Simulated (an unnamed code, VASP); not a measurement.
# RbCl: VASP beside the unnamed code

```
Rb Cl
1.0
     3.93597    0.00000    0.00000
     0.00000    3.93597    0.00000
     0.00000    0.00000    3.93597
Rb Cl
1 1
Direct
  0.00000 0.00000 0.00000
  0.50000 0.50000 0.50000
```

Measurements of this composition are mostly on another form, of space group No. 225.

Alike in both runs: task single point; functional r2SCAN; k mesh 6 × 6 × 6; occupations gaussian, width 0.05 eV; no spin polarisation.

```csv
,VASP,unnamed code
version,VASP 6.6.1,unnamed code
potentials or method,"VASP PAW PBE potentials, release 64 (Rb_sv, Cl)","scalar-relativistic, plane waves, PAW"
plane-wave cutoff (eV),520,500
valence electrons in the cell,16,16
```

|  | VASP | unnamed code | unnamed code less VASP |
| --- | --- | --- | --- |
| gap on the k mesh at the Fermi level (eV) | 5.75 | 5.75 | -0.004 |
| least direct gap on the mesh (eV) | 5.84 | 5.84 | -0.005 |
| pressure (GPa) | -0.1 | -0.1 | 0.00 |

The functional is the same, so the differences come from potentials, cutoffs and numerics.

Caveats: the PAW data sets were made with another functional, which shifts forces and pressure a little (VASP). r2SCAN opens gaps a little over a GGA but as a rule still falls short of measured ones. A k mesh can miss the band edges.

Run times:

|  | VASP | unnamed code |
| --- | --- | --- |
| wall time | not given | 3.3 s |
| run on | 1 core | 1 thread |
| processor | Intel Xeon Platinum 8488C (Sapphire Rapids) | not recorded |
| launch command | `mpirun -np 1 vasp_std > vasp.out` | `dft run input.yaml --threads 1 --pin off --max-ram 1228MiB --backend cpu --events-out ev --progress --plain --runs-dir out` |

Each run was timed once on a host shared with other jobs, which can slow it. A run may also have computed things that aren't shown. The unnamed code was a development build.
